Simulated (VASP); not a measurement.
A run of VASP 6.6.1 is set up as follows.

INCAR

```
SYSTEM = AsS
PREC     = Accurate       ! precision mode
ENCUT    = 520            ! plane-wave cutoff, eV
EDIFF    = 1E-6           ! SCF threshold, eV
ISMEAR   = 0              ! smearing method
SIGMA    = 0.1            ! smearing width, eV
LREAL    = .FALSE.        ! projectors in reciprocal space
LASPH    = .TRUE.         ! aspherical terms in the spheres
NELM     = 100            ! most SCF steps
ALGO     = Normal         ! electronic algorithm
ISIF     = 2              ! what is computed and relaxed
LWAVE    = .FALSE.        ! write WAVECAR
LCHARG   = .FALSE.        ! write CHGCAR
GGA      = PS             ! functional
NBANDS   = 12             ! bands
```

The input KPOINTS:

```
regular mesh
0
G
  14 14 14
  0 0 0
```

File POSCAR:

```
AsS
1.0
    0.0000000000      2.6534075543      2.6534075543
    2.6534075543      0.0000000000      2.6534075543
    2.6534075543      2.6534075543      0.0000000000
S As
1 1
Direct
    0.5000000000      0.5000000000      0.5000000000
    0.0000000000      0.0000000000      0.0000000000
```

Potentials or basis: VASP PAW PBE potentials, release 64 (S, As).

Run with:

```console
$ cat potpaw_PBE.64/S/POTCAR potpaw_PBE.64/As/POTCAR > POTCAR
$ mpirun -np 1 vasp_std > vasp.out
```

Problem. Estimate the pressure.

Solution. -1.4 GPa.

Problem. Predict the band gap on the k mesh.

Solution. None (metal or under the smearing width).

Caveat: the PAW data sets were made with another functional, which shifts forces and pressure a little.

Run time: the PBEsol single point behind this (2 atoms in its input) needed 2.1 min of wall time on one MPI rank of Intel Xeon Platinum 8175M (Skylake/Cascade Lake). The host was shared, so the time is rough.
